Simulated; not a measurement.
Crystal: I.

```xyz
1
Lattice="-1.6175 1.6175 4.2648 1.6175 -1.6175 4.2648 1.6175 1.6175 -4.2648" Properties=species:S:1:pos:R:3 pbc="T T T"
I     0.0000    0.0000    0.0000
```

```yaml
Program: an electronic-structure code
Task: relaxation of cell and atoms
Functional: LDA
Potentials_or_basis: built-in PAW
Cutoff: "420 eV (not typed: the program's choice for these potentials)"
k_mesh: 11 × 11 × 11
Occupations: fermi-dirac, width 0.05 eV
Spin: no spin polarisation
```

At the start: volume 44.63 Å³/atom.

**Question.** How do energy, volume and symmetry change on relaxing?

**Answer.** It ends after 7 steps and the volume is 35.21 Å³/atom (-21.1 %); space group I4/mmm (No. 139, to 0.05 Å).

Step by step:
```csv
step,energy change (eV),largest force (eV/Å),volume (Å³)
1,0.0000,0.0000,44.63
2,-0.0292,0.0000,41.41
3,-0.0425,0.0000,39.06
4,-0.0592,0.0000,37.19
5,-0.0677,0.0000,35.35
6,-0.0678,0.0000,35.21
7,-0.0666,0.0000,35.21
```

Final structure:
```
I
1.0
    -1.57627    1.57627    3.54315
     1.57627   -1.57627    3.54315
     1.57627    1.57627   -3.54315
I
1
Direct
  0.00000 0.00000 0.00000
```

Caveat: the volume moved by over 15 %; the plane-wave basis is chosen anew once the cell has moved, so the energies of steps on either side of that aren't comparable; an odd number of electrons without spin polarisation forces a metal; a magnetic or distorted state may lie lower; the PAW data sets come from PBE, with cores solved anew for the run's functional, which leaves a small shift of forces and pressure.

Cost: the LDA cell relaxation behind this took 16 s of wall time on 2 threads of Arm Neoverse V1, with a peak memory of 0.36 GiB. The command was `dft run input.yaml --threads 2 --pin off --max-ram 5632MiB --backend cpu --events-out ev --progress --plain --runs-dir out`. The host was shared, so the time is rough. The program was a development build.
